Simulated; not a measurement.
# Sn2Pt (Fm-3m): further runs

One crystal, Sn2Pt, is run at these levels: r2SCAN; tasks: relaxation of cell and atoms.

Everything below comes from runs of the program. Logs are shortened: lines on timing, memory, paths and dates and some standing lists are left out, and cuts for length are marked.

## Step 1: Starting point

Symmetry: Fm-3m, No. 225, cubic system. Conventional cell: a = 6.425 Å, b = 6.425 Å, c = 6.425 Å, α = 90.00°, β = 90.00°, γ = 90.00°. Around Pt (site symmetry m-3m) lie 8 Sn at 2.78 Å. Sn (site symmetry -43m) has 4 Pt at 2.78 Å as nearest neighbours.

## Step 2: Relaxation of cell and atoms, r2SCAN, target pressure 5 GPa, at which the enthalpy is minimised

The input, input.yaml:

```yaml
crystal:
  lattice:
    - [0.0, 3.2125, 3.2125]
    - [3.2125, 0.0, 3.2125]
    - [3.2125, 3.2125, 0.0]
  atoms:
    - { symbol: Pt, position: [0.0, 0.0, 0.0] }
    - { symbol: Sn, position: [0.75, 0.75, 0.75] }
    - { symbol: Sn, position: [0.25, 0.25, 0.25] }
hamiltonian:
  xc: r2scan
  pseudopotentials: { kind: paw }
kpoints:
  mp_grid: { grid: [7, 7, 7] }
scf:
  occupations: { method: fermi_dirac, width: 0.05 }
output:
  forces: true
  stress: true
  eigenvalues: true
relax:
  f_tol: 0.01
  max_steps: 40
  cell: { stress_tol: 0.05, p_target: 5.0 }
```

Potentials or basis: built-in PAW.

The run is started by

```sh
> dft run input.yaml --threads 2 --pin off --max-ram 5632MiB --backend cpu --events-out ev --progress --plain --runs-dir out
```

The program printed:

```text
Warning: RAYON_NUM_THREADS=2 ignored (pool sized by the plan → 2); use --threads N
Engine: dft, aarch64-unknown-linux-gnu
Pseudopotentials: kind: paw
Pseudopotential: Pt, paw, valence charge 18, recommended cutoff 500 eV (meta_gga), Pt.paw
Pseudopotential: Sn, paw, valence charge 14, recommended cutoff 500 eV (meta_gga), Sn.paw
Functional definition: r2SCAN
  parameter k0 = 0.174
  parameter k1 = 0.065
  parameter a1 = 4.9479
  exchange = r2scan_x(k0 = k0, k1 = k1, a1 = a1)
  correlation = r2scan_c
Crystal: 3 atoms, lattice volume = 66.307 Å³
Basis set: ecut = 500 eV, 1687 PW (Γ), exchange–correlation on 144×144×144 points (64 copies of the dense FFT grid, shifted against one another)
Bands: 28, of which v1, the nominal top of the filled ones, is band 23 counted from 1 (22 counted from 0)
Symmetry: 48 space group operations
Space group: Fm-3m (ITA 225), of the structure as read, at distance tolerance 4.0e-5 Å
k-points: 20 of 343
Non-local potential: Pt, projectors of the file, l = 0: 3, l = 1: 2, l = 2: 2, l = 3: 1
Non-local potential: Sn, projectors of the file, l = 0: 2, l = 1: 2, l = 2: 2, l = 3: 2
PAW form: soft (Blöchl's): semilocal exchange-correlation on the pseudo side does not see the compensation charge
PAW frozen core: Pt, regenerated for the run's functional (the file was generated under x = pbe(κ = 0.804, μ = 0.2195149727645171), c = pbe(β = 0.06672455060314922))
PAW frozen core: Sn, regenerated for the run's functional (the file was generated under x = pbe(κ = 0.804, μ = 0.2195149727645171), c = pbe(β = 0.06672455060314922))
PAW one-centre angular grid: Pt, 590 points (default); XC on 160 Gauss nodes
PAW one-centre angular grid: Sn, 590 points (default); XC on 249 of its mesh's 2787 points in the sphere
Initial density: superposition of atomic densities (neutral atoms: chi_scale 0, normalization atom), corrected by the library's trained network
Initial wavefunctions: pseudopotential atomic-orbital guess
Functional: x = r2scan, c = r2scan; τ floored in thin density (d = 2e-4 eV/Å³)
SCF iter   1: F=—  HF=-24615.368586 eV  |F-HF|=—  |Δ(HF+E_count)|=         —  Δρ=1.24e-2  dr2=1.65e-1  dr2_τ=2.97e-2  ethr=1.77e-3  ⟨swp⟩=6.4  Hψ=2403  notcnv=0
preconditioner: auto → none  [insulator: Δε(μ)=0.149 eV  Ē_g=17.979 eV  σ=0.050 eV  W_gap=0.58  n_scr=14 (ndim 8)  ℏωp=28.1 eV  f_vac=0.042  D(μ)=0.71/eV (n_scr^D=0)  ε∞_Penn≈3.4]
SCF iter   2: F=—  HF=-24615.397905 eV  |F-HF|=—  |Δ(HF+E_count)|=   2.93e-2  Δρ=1.46e-2  dr2=2.21e-1  dr2_τ=3.64e-2  ethr=3.59e-4  ⟨swp⟩=2.5  Hψ=1020  notcnv=0  defer=1
preconditioner: auto → LDOS  [metal: Δε(μ)=0.032 eV  Ē_g=17.973 eV  σ=0.050 eV  W_gap=0.15  n_scr=14 (ndim 8)  ℏωp=28.1 eV  f_vac=0.044  D(μ)=1.33/eV (n_scr^D=8)  β→1.0]
SCF iter   3: F=—  HF=-24615.355368 eV  |F-HF|=—  |Δ(HF+E_count)|=   4.25e-2  Δρ=2.10e-3  dr2=2.12e-3  dr2_τ=5.13e-5  ethr=3.59e-4  ⟨swp⟩=2.0  Hψ=794  notcnv=0  defer=1
SCF iter   4: F=—  HF=-24615.355109 eV  |F-HF|=—  |Δ(HF+E_count)|=   2.59e-4  Δρ=4.10e-4  dr2=1.45e-4  dr2_τ=8.10e-6  ethr=4.60e-6  ⟨swp⟩=2.1  Hψ=873  notcnv=0  defer=1
SCF iter   5: F=—  HF=-24615.355100 eV  |F-HF|=—  |Δ(HF+E_count)|=   8.80e-6  Δρ=1.13e-4  dr2=1.31e-5  dr2_τ=6.54e-7  ethr=3.14e-7  ⟨swp⟩=2.2  Hψ=767  notcnv=0  defer=1
SCF iter   6: F=—  HF=-24615.355101 eV  |F-HF|=—  |Δ(HF+E_count)|=   1.48e-6  Δρ=2.84e-5  dr2=1.05e-6  dr2_τ=7.39e-8  ethr=2.85e-8  ⟨swp⟩=2.0  Hψ=727  notcnv=0  defer=1
SCF iter   7: F=-24615.355101 eV  HF=-24615.355101 eV  |F-HF|=2.27e-8  |Δ(HF+E_count)|=   1.90e-7  Δρ=5.47e-6  dr2=3.28e-8  dr2_τ=5.33e-10  ethr=2.17e-10  ⟨swp⟩=6.2  Hψ=2351  notcnv=0
SCF 1 converged in 7 iterations: F = -24615.355101 eV  dr2 = 3.28e-8
relax step   1: F+E_penalty+E_count = -24615.35510099 eV  Δ(F+E_penalty+E_count) = +0.000e0 eV  max|allowed force component| = 1.850e-17 eV/Å  Δτ_max = 0.0000 Å  P = +3.225 GPa  Ω = 66.307 Å³  (7 SCF iters, dr2 threshold 1.00e-7 eV, accepted)
[... 13 lines left out ...]
relax step   2: F+E_penalty+E_count = -24615.25318338 eV  Δ(F+E_penalty+E_count) = +1.019e-1 eV  max|allowed force component| = 8.635e-17 eV/Å  Δτ_max = 0.0000 Å  P = +8.946 GPa  Ω = 63.567 Å³  energy of the carried Pulay correction = +3.852e-4 eV  (6 SCF iters, dr2 threshold 3.00e-7 eV, rejected (line search))
[... 13 lines left out ...]
relax step   3: F+E_penalty+E_count = -24615.33303641 eV  Δ(F+E_penalty+E_count) = +2.206e-2 eV  max|allowed force component| = 6.476e-17 eV/Å  Δτ_max = 0.0000 Å  P = +4.917 GPa  Ω = 65.432 Å³  energy of the carried Pulay correction = +1.213e-4 eV  (8 SCF iters, accepted)
[... 8 lines left out ...]
relax step   4: F+E_penalty+E_count = -24615.33178468 eV  Δ(F+E_penalty+E_count) = +1.252e-3 eV  max|allowed force component| = 7.247e-17 eV/Å  Δτ_max = 0.0000 Å  P = +4.999 GPa  Ω = 65.391 Å³  energy of the carried Pulay correction = +1.270e-4 eV  (4 SCF iters, dr2 threshold 1.70e-8 eV, accepted)
[... 9 lines left out ...]
relax step   5: F+E_penalty+E_count = -24615.33166749 eV  Δ(F+E_penalty+E_count) = +1.172e-4 eV  max|allowed force component| = 1.295e-16 eV/Å  Δτ_max = 0.0000 Å  P = +4.998 GPa  Ω = 65.391 Å³  stress off target by 2.46e-3 GPa  SCF on the basis re-selected at this cell (its energy is not comparable with the rows above)  (6 SCF iters)
basis re-selected at this cell: Δ(F+E_penalty+E_count) = +1.172e-4 eV, ΔP = -0.002 GPa vs the last step (what re-selecting the basis moved, of the pressure what is left beyond the Pulay correction that the steps carried, after the strain that the cell walked since its last selection, with what the two solves' SCF thresholds leave and, on support functions, any second-order correction that the steps lacked; it is no measure of the basis error at this ecutwfc). This SCF's stress stands 2.46e-3 GPa from its target on what of the cell is left free (relax.cell.stress_tol is 5.00e-2 GPa) and its largest allowed force component is 1.30e-16 eV/Å (relax.f_tol is 1.00e-2 eV/Å): within both
SCF converged after 6 iterations
Free energy (F): -24615.331667 eV
Harris-Foulkes:  -24615.331667 eV  (|F-HF|=3.64e-12)
Internal energy: -24615.323177 eV  (E = F + TS)
E sigma→0 (E₀):  -24615.327422 eV
Entropy (-TS):   -0.008491 eV (-2.830 meV/atom)
Fermi energy:    14.930576 eV
--- Per-component energies (eV) ---
  E_band       = -390.662364
  E_kinetic    = 1016.103216
  E_local      = -3760.435207  (includes V_loc(G=0)·N_el)
  E_nonlocal   = 136.205341
  E_hartree    = 1882.405249
  E_xc         = -1001.174801
  E_vxc        = -550.013522  (∫ρ·V_xc dr)
  E_paw        = -17802.965023  (= ΣΔE_a)
  E_vpaw       = -1032.715806  (= ΣTr[D̂ρ^β])
  E_aug_tail   = 0.000144  (compensation charges beyond the density's cutoff)
  E_vtau       = 35.382965  (kinetic-family band-sum trace: ∫τ·v_τ [+ j·A + Jᵃ·Aᵃ] dr)
  E_ewald      = -5086.701240
  E_core_change = 1.239145  (= ΣΔE_core)
  E_smearing   = -0.008491  (= −TS)
  E_closure    = 0.000000  (closes the sum)
  Σ components = -24615.331667   (vs F -24615.331667, Δ=0.00e0)
--- Forces (eV/Å), atoms counted from 1 ---
  atom   1  Pt     0.00000000     0.00000000    -0.00000000
  atom   2  Sn    -0.00000000    -0.00000000    -0.00000000
  atom   3  Sn     0.00000000     0.00000000     0.00000000
  max |Σ_I F_I| component: 2.78e-17 eV/Å
--- Stress (GPa, compression-positive) ---
        4.997541       0.000000       0.000000
        0.000000       4.997541       0.000000
        0.000000       0.000000       4.997541
  P = ⅓ Tr σ = 4.9975 GPa (49.975 kbar)
--- Band table (eV; the first three rows and the last of 20) ---
  k-point 0: bands = ["-86.3466", "-39.9847", "-39.9847", "-39.9847", "-7.9420", "-7.9420", "-7.8282", "-7.8282", "-7.8282", "-7.6683", "-7.6683", "-7.6683", "-7.5370", "-7.5370", "2.3367", "9.1066", "9.1066", "9.1066", "10.8693", "10.8693", "12.1899", "17.4123", "17.4123", "17.4123", "17.6778", "17.6778", "17.6778", "19.1185"]
[... 3 lines left out ...]
--- Relaxed structure (4 steps of the walk, 3 accepted, 1 SCFs on fresh bases) ---
  F+E_penalty+E_count = -24615.33166749 eV   max|allowed force component| = 1.295e-16 eV/Å   (the final SCF, on the basis selected at the relaxed cell)
  cell:  # Å, volume = 65.3911 Å³
    - [7.961519747556253e-37, 3.1976394035348052, 3.1976394035348052]
    - [3.1976394035348057, -9.461571037138112e-44, 3.1976394035348052]
    - [3.1976394035348057, 3.1976394035348052, 5.174987220909583e-35]
  atoms:
    - { symbol: Pt, position: [1.0304099897013422e-35, -1.3426554411259913e-35, -4.5691917725140327e-35] }
    - { symbol: Sn, position: [0.7500000000000002, 0.75, 0.7499999999999999] }
    - { symbol: Sn, position: [0.25, 0.25, 0.25] }
```

It took 16 s on 2 threads of Arm Neoverse V1, shared host; peak memory 0.58 GiB.

Results:

```yaml
Free_energy: -24615.3317 eV
Relaxed_volume: 21.80 Å³/atom
Relaxed_cell: a = 4.522 Å, b = 4.522 Å, c = 4.522 Å, α = 60.00°, β = 60.00°, γ = 60.00°
Space_group_after_relaxing_to_0.05_Å: Fm-3m (No. 225)
Energy_change_on_relaxing_the_enthalpy_is_what_falls: +7.8 meV/atom
Ionic_steps: 4
Pressure_after_relaxing: 5.0 GPa
Band_gap_on_the_k_mesh: none (metal or under the smearing width)
```

The path:
```tsv
step	energy change (eV)	largest force (eV/Å)	volume (Å³)
1	0.0000	0.0000	66.31
2	0.0221	0.0000	65.43
3	0.0233	0.0000	65.39
4	0.0234	0.0000	65.39
```

Final structure:
```cif
data_structure
_symmetry_space_group_name_H-M 'P 1'
_symmetry_Int_Tables_number 1
_cell_length_a 4.5221
_cell_length_b 4.5221
_cell_length_c 4.5221
_cell_angle_alpha 60.000
_cell_angle_beta 60.000
_cell_angle_gamma 60.000
_cell_volume 65.39
loop_
_atom_site_label
_atom_site_type_symbol
_atom_site_fract_x
_atom_site_fract_y
_atom_site_fract_z
_atom_site_occupancy
Pt1 Pt 0.00000 0.00000 0.00000 1
Sn1 Sn 0.75000 0.75000 0.75000 1
Sn2 Sn 0.25000 0.25000 0.25000 1
```

Caveat: the plane-wave basis is chosen anew once the cell has moved, so the energies of steps on either side of that aren't comparable; the PAW data sets come from PBE, with cores solved anew for the run's functional, which leaves a small shift of forces and pressure. Spin-orbit coupling is left out, which matters for the levels of Pt.

## Step 3: Relaxation of cell and atoms, r2SCAN, target pressure 10 GPa, at which the enthalpy is minimised

input.yaml: that of step 2 with these lines changed.

```diff
@@ -20,2 +20,6 @@
   eigenvalues: true
+  write_density: true
+  write_potential: true
+  elf: true
+  volumetric_format: npy
 relax:
@@ -23,2 +27,2 @@
   max_steps: 40
-  cell: { stress_tol: 0.05, p_target: 5.0 }
+  cell: { stress_tol: 0.05, p_target: 10.0 }
```

Potentials or basis: built-in PAW.

The run is started by

```sh
> dft run input.yaml --threads 2 --pin off --max-ram 5632MiB --backend cpu --events-out ev --progress --plain --runs-dir out
```

Run time: 18 s. Hardware: 2 threads of Arm Neoverse V1, shared host; peak memory 0.58 GiB.

The run converged. Its results:

```yaml
Free_energy: -24615.2276 eV
Relaxed_volume: 21.05 Å³/atom
Relaxed_cell: a = 4.470 Å, b = 4.470 Å, c = 4.470 Å, α = 60.00°, β = 60.00°, γ = 60.00°
Space_group_after_relaxing_to_0.05_Å: Fm-3m (No. 225)
Energy_change_on_relaxing_the_enthalpy_is_what_falls: +42.5 meV/atom
Ionic_steps: 4
Pressure_after_relaxing: 10.0 GPa
Band_gap_on_the_k_mesh: none (metal or under the smearing width)
```

The path:
```csv
step,energy change (eV),largest force (eV/Å),volume (Å³)
1,0.0000,0.0000,66.31
2,0.1000,0.0000,63.60
3,0.1271,0.0000,63.14
4,0.1275,0.0000,63.14
```

Final structure:
```
CELL_PARAMETERS angstrom
0.00000 3.16049 3.16049
3.16049 0.00000 3.16049
3.16049 3.16049 0.00000
ATOMIC_POSITIONS crystal
Pt 0.00000 0.00000 0.00000
Sn 0.75000 0.75000 0.75000
Sn 0.25000 0.25000 0.25000
```

Levels at points of the mesh, in eV from the Fermi level:
| k point | band 21 | band 22 | band 23 | band 24 | band 25 | band 26 |
| --- | --- | --- | --- | --- | --- | --- |
| (0.00, 0.00, 0.00) | -2.61 | 2.53 | 2.53 | 2.53 | 2.76 | 2.76 |

Caveat: the plane-wave basis is chosen anew once the cell has moved, so the energies of steps on either side of that aren't comparable; the PAW data sets come from PBE, with cores solved anew for the run's functional, which leaves a small shift of forces and pressure.

## Step 4: Relaxation of cell and atoms, r2SCAN, target pressure 20 GPa, at which the enthalpy is minimised

input.yaml: that of step 3 with these lines changed.

```diff
@@ -27,2 +27,2 @@
   max_steps: 40
-  cell: { stress_tol: 0.05, p_target: 10.0 }
+  cell: { stress_tol: 0.05, p_target: 20.0 }
```

The run is started by

```sh
> dft run input.yaml --threads 2 --pin off --max-ram 5632MiB --backend cpu --events-out ev --progress --plain --runs-dir out
```

Run time: 20 s. Hardware: 2 threads of Arm Neoverse V1, shared host; peak memory 0.58 GiB.

The run converged. Its results:

```yaml
Free_energy: -24614.8957 eV
Relaxed_volume: 19.84 Å³/atom
Relaxed_cell: a = 4.383 Å, b = 4.383 Å, c = 4.383 Å, α = 60.00°, β = 60.00°, γ = 60.00°
Space_group_after_relaxing_to_0.05_Å: Fm-3m (No. 225)
Energy_change_on_relaxing_the_enthalpy_is_what_falls: +153.1 meV/atom
Ionic_steps: 6
Pressure_after_relaxing: 20.0 GPa
Band_gap_on_the_k_mesh: none (metal or under the smearing width)
```

The path:
| step | energy change (eV) | largest force (eV/Å) | volume (Å³) |
| --- | --- | --- | --- |
| 1 | 0.0000 | 0.0000 | 66.31 |
| 2 | 0.8302 | 0.0000 | 57.07 |
| 3 | 0.4033 | 0.0000 | 59.99 |
| 4 | 0.4543 | 0.0000 | 59.56 |
| 5 | 0.4586 | 0.0000 | 59.53 |
| 6 | 0.4594 | 0.0000 | 59.53 |

Final structure:
```cif
data_structure
_symmetry_space_group_name_H-M 'P 1'
_symmetry_Int_Tables_number 1
_cell_length_a 4.3827
_cell_length_b 4.3827
_cell_length_c 4.3827
_cell_angle_alpha 60.000
_cell_angle_beta 60.000
_cell_angle_gamma 60.000
_cell_volume 59.53
loop_
_atom_site_label
_atom_site_type_symbol
_atom_site_fract_x
_atom_site_fract_y
_atom_site_fract_z
_atom_site_occupancy
Pt1 Pt 0.00000 0.00000 0.00000 1
Sn1 Sn 0.75000 0.75000 0.75000 1
Sn2 Sn 0.25000 0.25000 0.25000 1
```

Levels at points of the mesh, in eV from the Fermi level:
```csv
k point,band 20,band 21,band 22,band 23,band 24,band 25,band 26,band 27
"(0.00, 0.00, 0.00)",-4.70,-2.40,2.60,2.60,2.60,2.77,2.77,2.77
```

Caveat: the plane-wave basis is chosen anew once the cell has moved, so the energies of steps on either side of that aren't comparable; the PAW data sets come from PBE, with cores solved anew for the run's functional, which leaves a small shift of forces and pressure. The run has no spin-orbit coupling, so splittings on Pt are missing.

## Step 5: Relaxation of cell and atoms, r2SCAN, target pressure 30 GPa, at which the enthalpy is minimised

input.yaml: that of step 4 with these lines changed.

```diff
@@ -20,6 +20,2 @@
   eigenvalues: true
-  write_density: true
-  write_potential: true
-  elf: true
-  volumetric_format: npy
 relax:
@@ -27,2 +23,2 @@
   max_steps: 40
-  cell: { stress_tol: 0.05, p_target: 20.0 }
+  cell: { stress_tol: 0.05, p_target: 30.0 }
```

The run is started by

```sh
> dft run input.yaml --threads 2 --pin off --max-ram 5632MiB --backend cpu --events-out ev --progress --plain --runs-dir out
```

Run time: 15 s. Hardware: 2 threads of Arm Neoverse V1, shared host; peak memory 0.58 GiB.

The run converged. Its results:

* Free energy: -24614.4790 eV
* Relaxed volume: 18.94 Å³/atom
* Relaxed cell: a = 4.316 Å, b = 4.316 Å, c = 4.316 Å, α = 60.00°, β = 60.00°, γ = 60.00°
* Space group after relaxing (to 0.05 Å): Fm-3m (No. 225)
* Energy change on relaxing (the enthalpy is what falls): +292.0 meV/atom
* Ionic steps: 5
* Pressure after relaxing: 30.0 GPa
* Band gap on the k mesh: none (metal or under the smearing width)

The path:
```tsv
step	energy change (eV)	largest force (eV/Å)	volume (Å³)
1	0.0000	0.0000	66.31
2	0.8302	0.0000	57.07
3	0.8879	0.0000	56.76
4	0.8750	0.0000	56.83
5	0.8761	0.0000	56.83
```

Final structure:
```
Pt Sn
1.0
     0.00000    3.05154    3.05154
     3.05154    0.00000    3.05154
     3.05154    3.05154    0.00000
Pt Sn
1 2
Cartesian
  0.0000 0.0000 0.0000
  4.5773 4.5773 4.5773
  1.5258 1.5258 1.5258
```

Levels at points of the mesh, in eV from the Fermi level:
```tsv
k point	band 19	band 20	band 21	band 22	band 23	band 24	band 25	band 26	band 27	band 28
(0.00, 0.00, 0.00)	-5.06	-5.06	-2.26	2.63	2.63	2.63	2.76	2.76	2.76	3.86
```

Caveat: the plane-wave basis is chosen anew once the cell has moved, so the energies of steps on either side of that aren't comparable; the PAW data sets come from PBE, with cores solved anew for the run's functional, which leaves a small shift of forces and pressure.

## Step 6: Overview

```tsv
cell	target pressure (GPa)	gap on the mesh (eV)	pressure (GPa)
relaxed to 5 GPa	5	none	5.0
relaxed to 10 GPa	10	none	10.0
relaxed to 20 GPa	20	none	20.0
relaxed to 30 GPa	30	none	30.0
```

Alike in all rows: task relaxation of cell and atoms; level r2SCAN; potentials or basis built-in PAW; no spin polarisation; k mesh 7 × 7 × 7; cutoff (eV) 500; smearing fermi-dirac 0.05 eV.

Caveats: the plane-wave basis is chosen anew once the cell has moved, so the energies of steps on either side of that aren't comparable; the PAW data sets come from PBE, with cores solved anew for the run's functional, which leaves a small shift of forces and pressure.

Total energies depend on the potentials used, so only differences within one code and one set of settings carry meaning.
